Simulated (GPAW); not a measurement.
The system is BaO.

```xyz
2
Lattice="0.0000 2.7500 2.7500 2.7500 0.0000 2.7500 2.7500 2.7500 0.0000" Properties=species:S:1:pos:R:3 pbc="T T T"
Ba    0.0000    0.0000    0.0000
O     2.7500    2.7500    2.7500
```

Program: GPAW 26.7.0. Alike in all runs: no spin polarisation; cell as given.

Task: Order these runs on this cell by their band gap on the k mesh, lowest first.
A. level PBEsol; potentials or basis PAW data sets generated in the run's folder for this functional, pw; k mesh 8 × 8 × 8; cutoff (eV) 800; smearing fermi-dirac 0.05 eV; band path GXWKGLUWLK,UX; band points 100
B. level TB-mBJ; potentials or basis GPAW PAW data sets for LDA (gpaw-data 1.2.1), pw; k mesh 8 × 8 × 8; cutoff (eV) 800; smearing fermi-dirac 0.05 eV
C. level r2SCAN; potentials or basis GPAW PAW data sets (gpaw-data 1.2.1), pw; k mesh 8 × 8 × 8; cutoff (eV) 800; smearing fermi-dirac 0.05 eV; band path GXWKGLUWLK,UX; band points 100
D. level PBE; potentials or basis GPAW PAW data sets (gpaw-data 1.2.1), pw; k mesh 7 × 7 × 7; cutoff (eV) 600; smearing fermi-dirac 0.001 eV; response ecut 80 eV; response k mesh 19 × 19 × 19; response bands 28

Result: A (1.82 eV), D (2.06 eV), C (2.25 eV), B (3.27 eV).

Caveats: spin-orbit coupling is left out, which moves the levels of the heavy elements; the long-wavelength limit can be off by a per cent or two (some runs); an odd mesh through Γ misses points on the zone boundary, where band edges often lie (some runs); a model potential gives levels but no total energy (some runs).

A k mesh can miss the band edges, odd and even meshes differently.

Run times: 4 timed runs behind this (inputs of 2 atoms) took 76 s to 3.8 min of wall time each, on one thread of Arm Neoverse V2 or Intel Xeon Platinum 8375C (Ice Lake). Among them: PBEsol band structure, 76 s; TB-mBJ single point, 2.4 min; r2SCAN band structure, 3.8 min. Each time covers all that its run computed. The hosts were shared with other jobs.
